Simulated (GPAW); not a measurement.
# SiRu (Pm-3m) in GPAW: single point with LDA+U

Aim: the single point of SiRu with LDA+U.

Everything below comes from runs of GPAW 26.7.0. Logs are shortened: lines on timing, memory, paths and dates and some standing lists are left out, and cuts for length are marked. The log counts tension as positive stress, the text compression.

## Step 1: The structure

It takes space group Pm-3m (No. 221, cubic). Conventional cell: a = 2.916 Å, b = 2.916 Å, c = 2.916 Å, α = 90.00°, β = 90.00°, γ = 90.00°. Ru (site symmetry m-3m) has 8 Si at 2.53 Å as nearest neighbours. Around Si (site symmetry m-3m) lie 8 Ru at 2.53 Å.

The cell comes from a database or a generator and needn't be the stable form of this composition.

## Step 2: Single point, LDA+U

File run.py:

```python
from ase.dft.bandgap import bandgap
from ase.io import write
from ase.spacegroup import crystal
from ase.units import GPa
from gpaw import GPAW, PW

# Ru 1a
# Si 1b
atoms = crystal(['Ru', 'Si'],
                basis=[[0.0, 0.0, 0.0],
                       [0.5, 0.5, 0.5]],
                spacegroup=221, setting=1,  # Pm-3m
                cellpar=[2.91612407, 2.91612407, 2.91612407, 90.0, 90.0, 90.0],
                primitive_cell=True)

calc = GPAW(mode=PW(450),
            xc='LDA',
            kpts={'size': (7, 7, 7), 'gamma': True},
            occupations={'name': 'fermi-dirac', 'width': 0.05},
            setups={'Ru': ':d,5.0'},
            nbands=20,
            maxiter=120,
            txt='gpaw.txt')
atoms.calc = calc
energy = atoms.get_potential_energy()
forces = atoms.get_forces()
stress = atoms.get_stress()
calc.write('gs.gpw')
write('result.traj', atoms)
print(f'Energy: {energy:.6f} eV')
print('Forces (eV/A):')
print(forces.round(4))
print('Stress (GPa):', (stress / GPa).round(3))
print('Fermi level:', round(calc.get_fermi_level(), 4), 'eV')
print(f'Gap: {bandgap(calc)[0]:.4f} eV, direct: {bandgap(calc, direct=True)[0]:.4f} eV')
```

Potentials or basis: the program's PAW data sets (release 1.2.1) made for this functional, pw.

Command:

```console
$ OMP_NUM_THREADS=1 python run.py
```

gpaw.txt:

```text
__  _  _
 | _ |_)|_||  |
 |__||  | ||/\| - 26.7.0

Input parameters:
  mode=PW(ecut=450.00000000000006),
  kpts=MonkhorstPack(size=(7, 7, 7), gamma=True),
  maxiter=120,
  nbands=20,
  occupations=Occupations(name='fermi-dirac', width=0.05),
  setups={'Ru': ':d,5.0'},
  xc=XC(name='LDA')

Diagonalizing LCAO Hamiltonian
Converting LCAO to pw mode
   .------.
  /|      |
 * |      |
 | | Si   |
 | .------.
 |/      /
 Ru-----*

Atoms  # Å, Bohr magnetons
|   | symbol |        x |        y |        z |    initial magnetic moments |
|---|--------|----------|----------|----------|-----------------------------|
| 0 |     Ru | 0.000000 | 0.000000 | 0.000000 | ( 0.0000,  0.0000,  0.0000) |
| 1 |     Si | 1.458062 | 1.458062 | 1.458062 | ( 0.0000,  0.0000,  0.0000) |

Unit cell  # Å
| periodic |        x |        y |        z |  lengths |    angles |
|----------|----------|----------|----------|----------|-----------|
|      yes | 2.916124 | 0.000000 | 0.000000 | 2.916124 | 90.000000 |
|      yes | 0.000000 | 2.916124 | 0.000000 | 2.916124 | 90.000000 |
|      yes | 0.000000 | 0.000000 | 2.916124 | 2.916124 | 90.000000 |

Number of symmetries: 48
Symmetry operations  # r_c * U_cc + t_c -> r_c
|    | kind |            matrix            |
|----|------|------------------------------|
|  0 |  E   |  1, 0, 0,  0, 1, 0,  0, 0, 1 |
|  1 |  σ   |  1, 0, 0,  0, 1, 0,  0, 0,-1 |
|  2 |  σ   |  1, 0, 0,  0, 0, 1,  0, 1, 0 |
|  3 |  C4  |  1, 0, 0,  0, 0, 1,  0,-1, 0 |
|  4 |  C4  |  1, 0, 0,  0, 0,-1,  0, 1, 0 |
|  5 |  σ   |  1, 0, 0,  0, 0,-1,  0,-1, 0 |
|  6 |  σ   |  1, 0, 0,  0,-1, 0,  0, 0, 1 |
|  7 |  C2  |  1, 0, 0,  0,-1, 0,  0, 0,-1 |
|  8 |  σ   |  0, 1, 0,  1, 0, 0,  0, 0, 1 |
|  9 |  C2  |  0, 1, 0,  1, 0, 0,  0, 0,-1 |
| 10 |  C3  |  0, 1, 0,  0, 0, 1,  1, 0, 0 |
| 11 |  S6  |  0, 1, 0,  0, 0, 1, -1, 0, 0 |
| 12 |  S6  |  0, 1, 0,  0, 0,-1,  1, 0, 0 |
| 13 |  C3  |  0, 1, 0,  0, 0,-1, -1, 0, 0 |
| 14 |  C4  |  0, 1, 0, -1, 0, 0,  0, 0, 1 |
| 15 |  S4  |  0, 1, 0, -1, 0, 0,  0, 0,-1 |
| 16 |  C3  |  0, 0, 1,  1, 0, 0,  0, 1, 0 |
| 17 |  S6  |  0, 0, 1,  1, 0, 0,  0,-1, 0 |
| 18 |  σ   |  0, 0, 1,  0, 1, 0,  1, 0, 0 |
| 19 |  C4  |  0, 0, 1,  0, 1, 0, -1, 0, 0 |
| 20 |  C2  |  0, 0, 1,  0,-1, 0,  1, 0, 0 |
| 21 |  S4  |  0, 0, 1,  0,-1, 0, -1, 0, 0 |
| 22 |  S6  |  0, 0, 1, -1, 0, 0,  0, 1, 0 |
| 23 |  C3  |  0, 0, 1, -1, 0, 0,  0,-1, 0 |
| 24 |  S6  |  0, 0,-1,  1, 0, 0,  0, 1, 0 |
| 25 |  C3  |  0, 0,-1,  1, 0, 0,  0,-1, 0 |
| 26 |  C4  |  0, 0,-1,  0, 1, 0,  1, 0, 0 |
| 27 |  σ   |  0, 0,-1,  0, 1, 0, -1, 0, 0 |
| 28 |  S4  |  0, 0,-1,  0,-1, 0,  1, 0, 0 |
| 29 |  C2  |  0, 0,-1,  0,-1, 0, -1, 0, 0 |
| 30 |  C3  |  0, 0,-1, -1, 0, 0,  0, 1, 0 |
| 31 |  S6  |  0, 0,-1, -1, 0, 0,  0,-1, 0 |
| 32 |  C4  |  0,-1, 0,  1, 0, 0,  0, 0, 1 |
| 33 |  S4  |  0,-1, 0,  1, 0, 0,  0, 0,-1 |
| 34 |  S6  |  0,-1, 0,  0, 0, 1,  1, 0, 0 |
| 35 |  C3  |  0,-1, 0,  0, 0, 1, -1, 0, 0 |
| 36 |  C3  |  0,-1, 0,  0, 0,-1,  1, 0, 0 |
| 37 |  S6  |  0,-1, 0,  0, 0,-1, -1, 0, 0 |
| 38 |  σ   |  0,-1, 0, -1, 0, 0,  0, 0, 1 |
| 39 |  C2  |  0,-1, 0, -1, 0, 0,  0, 0,-1 |
| 40 |  σ   | -1, 0, 0,  0, 1, 0,  0, 0, 1 |
| 41 |  C2  | -1, 0, 0,  0, 1, 0,  0, 0,-1 |
| 42 |  C2  | -1, 0, 0,  0, 0, 1,  0, 1, 0 |
| 43 |  S4  | -1, 0, 0,  0, 0, 1,  0,-1, 0 |
| 44 |  S4  | -1, 0, 0,  0, 0,-1,  0, 1, 0 |
| 45 |  C2  | -1, 0, 0,  0, 0,-1,  0,-1, 0 |
| 46 |  C2  | -1, 0, 0,  0,-1, 0,  0, 0, 1 |
| 47 |  i   | -1, 0, 0,  0,-1, 0,  0, 0,-1 |

BZ-sampling:
  Number of BZ points: 343
  Number of IBZ points: 20

  Monkhorst-Pack size: [7, 7, 7]
  Monkhorst-Pack shift: [0, 0, 0]

K-points  # in reciprocal-cell coordinates
|     |                                coordinates |     weight |
|-----|--------------------------------------------|------------|
|   0 | (  0.00000000,   0.00000000,   0.00000000) | 0.00291545 |
|   1 | (  0.14285714,   0.00000000,   0.00000000) | 0.01749271 |
|   2 | (  0.14285714,   0.14285714,   0.00000000) | 0.03498542 |
|   3 | (  0.14285714,   0.14285714,   0.14285714) | 0.02332362 |
|   4 | (  0.28571429,   0.00000000,   0.00000000) | 0.01749271 |
|   5 | (  0.28571429,   0.14285714,   0.00000000) | 0.06997085 |
|   6 | (  0.28571429,   0.14285714,   0.14285714) | 0.06997085 |
|   7 | (  0.28571429,   0.28571429,   0.00000000) | 0.03498542 |
|   8 | (  0.28571429,   0.28571429,   0.14285714) | 0.06997085 |
|   9 | (  0.28571429,   0.28571429,   0.28571429) | 0.02332362 |
| ... |                                            |            |
|  19 | (  0.42857143,   0.42857143,   0.42857143) | 0.02332362 |

Plane wave coefficients: 543
Cutoff: 450.00000000000006 eV

Spin-components: 1 (collinear spins)
Bands:           20
Projectors:      11
Spin-degeneracy: 2
Datatype:        complex128

Parallelization:
  kpt:    1
  domain: 1
  band:   1

Density:
  Valence electrons: 20.0
  Components: 1
  Grid points: [15 15 15]
  Charge: 0.0  # |e|

Potential:
  Grid points: [15 15 15]

species:
  Ru:
    name:    Ruthenium
    Z:       44.0
    valence: 16
    core:    28
    charge:  0.0  # [|e|]
    Hubbard: {U: 5.0,  # eV
              l: 2,
              scale: True}
    compensation charges:
      type: gauss
      rc: 0.39  # [Å]
      lmax: 2
    cutoffs:
      filter: 2.16  # [Å]
      core: 1.30  # [Å]
    projectors
    | kind |    occ | energy [eV] | rcut [Å] |
    |------|--------|-------------|----------|
    |   4s |  2.000 |     -76.385 |    1.281 |
    |   5s |  1.000 |      -4.507 |    1.281 |
    |   4p |  6.000 |     -46.536 |    1.286 |
    |   5p |  0.000 |      -1.033 |    1.286 |
    |   4d |  7.000 |      -5.402 |    1.254 |
    |    d |        |      21.810 |    1.254 |

    Using partial waves for Ru as LCAO basis

  Si:
    name:    Silicon
    Z:       14.0
    valence: 4
    core:    10
    charge:  0.0  # [|e|]
    compensation charges:
      type: gauss
      rc: 0.33  # [Å]
      lmax: 2
    cutoffs:
      filter: 1.86  # [Å]
      core: 2.06  # [Å]
    projectors
    | kind |    occ | energy [eV] | rcut [Å] |
    |------|--------|-------------|----------|
    |   3s |  2.000 |     -10.878 |    1.058 |
    |   3p |  2.000 |      -4.162 |    1.058 |
    |    s |        |      16.334 |    1.058 |
    |    p |        |      23.049 |    1.058 |
    |    d |        |       0.000 |    1.058 |

    Using partial waves for Si as LCAO basis

Reference energy: -130982.128138  # eV

eigensolver:
  PPCG
  Converge bands: occupied
  niter=2

density mixing:
  MSR1-Mixer
  Pratt-step length: 0.05
  Maximum mixing coefficient: 0.75
  Old densities: 10
  SVD Regularization: 0.005
  Good broyden scale: 1.0
  Trust region scale: 1.0
  Backstep threshold: 4.0
  History deletion threshold: 6.0
  Fourier metric: weight=20.0, sigma=0.015

occupation numbers:
  Fermi-Dirac:
    width: 0.0500  # eV

poisson solver:
  ecut: 3600.0000000000005  # eV

xc functional:
  name: None

convergence criteria:
- Maximum [total energy] change in last 3 cyles: 0.0005 eV / valence electron
- Maximum integral of absolute [dens]ity change: 0.0001 electrons / valence electron
- Maximum integral of absolute [eigenst]ate change: 4e-08 eV^2 / valence electron
maximum number of iterations: 120

SCF iterations
|iter     | |      energy | eigst |  dens |
|---------|-|-------------|-------|-------|
|iter:   1| |  -13.628546 | +0.36 |       |
|iter:   2| |  -13.549055 | -2.70 | -1.21 |
|iter:   3| |  -13.449179 | -2.17 | -1.27 |
|iter:   4| |  -13.502602 | -3.30 | -1.74 |
|iter:   5| |  -13.549133 | -3.29 | -1.98 |
|iter:   6| |  -13.562978 | -4.09 | -2.56 |
|iter:   7| |  -13.563855 | -5.82 | -3.11 |
|iter:   8| |  -13.564003c| -5.68 | -3.35 |
|iter:   9| |  -13.564004c| -7.40c| -3.96 |
|iter:  10| |  -13.564004c| -8.11c| -4.33c|

Converged in 10 steps
Energy contributions relative to reference atoms: (reference = -130982.128138)

Energy contributions:
  Kinetic:          15.604532
  Coulomb:         -13.619581
  Zero:             -0.576715
  External:          0.000000
  Xc:              -14.969441
  Entropy:          -0.005601
  Spinorbit:         0.000000
  ----------------------------
  Free energy:     -13.566805
  Extrapolated:    -13.564004

dipole moment: (-10.083740, -10.083740, -10.083740)  # |e|*Ang

Fermi level: 12.677
Eigenvalues  # (at kpt = [0.000, 0.000, 0.000])
| band index |      eig [eV] | occ [0-2] |
|------------|---------------|-----------|
|          0 |       -58.750 |     2.000 |
|        ... |               |           |
|          2 |       -28.844 |     2.000 |
|          3 |       -28.844 |     2.000 |
|          4 |        -0.194 |     2.000 |
|          5 |         7.963 |     2.000 |
|          6 |         7.963 |     2.000 |
|          7 |        10.867 |     2.000 |
[... 8 lines left out ...]
|         16 |        32.044 |     0.000 |
|         17 |        32.044 |     0.000 |
|        ... |               |           |
|         19 |        32.502 |     0.000 |

No gap
No difference between direct/indirect transitions

Forces  # eV/Ang
|       x |       y |       z |
|---------|---------|---------|
| 0.00000 | 0.00000 | 0.00000 |  # Ru   0
| 0.00000 | 0.00000 | 0.00000 |  # Si   1

Stress tensor  # eV/Ang^3
|         x |         y |        z |
|-----------|-----------|----------|
|  0.082141 | -0.000000 | 0.000000 |
| -0.000000 |  0.082141 | 0.000000 |
|  0.000000 |  0.000000 | 0.082141 |

# Writing to gs.gpw (mode='')
```

Wall time 7.2 s (1 thread of Intel Xeon Platinum 8259CL at 2.50GHz (Skylake/Cascade Lake), shared host); peak memory 0.13 GiB.

Results:

- Free energy: -13.5668 eV
- Pressure: -13.2 GPa
- Band gap on the k mesh: none (metal or under the smearing width)

Caveat: the cutoff is short for stress and forces, so pressures can be off by a GPa or more; U without spin polarisation on a metal has little footing; the U is typed as a test and isn't derived for this compound.
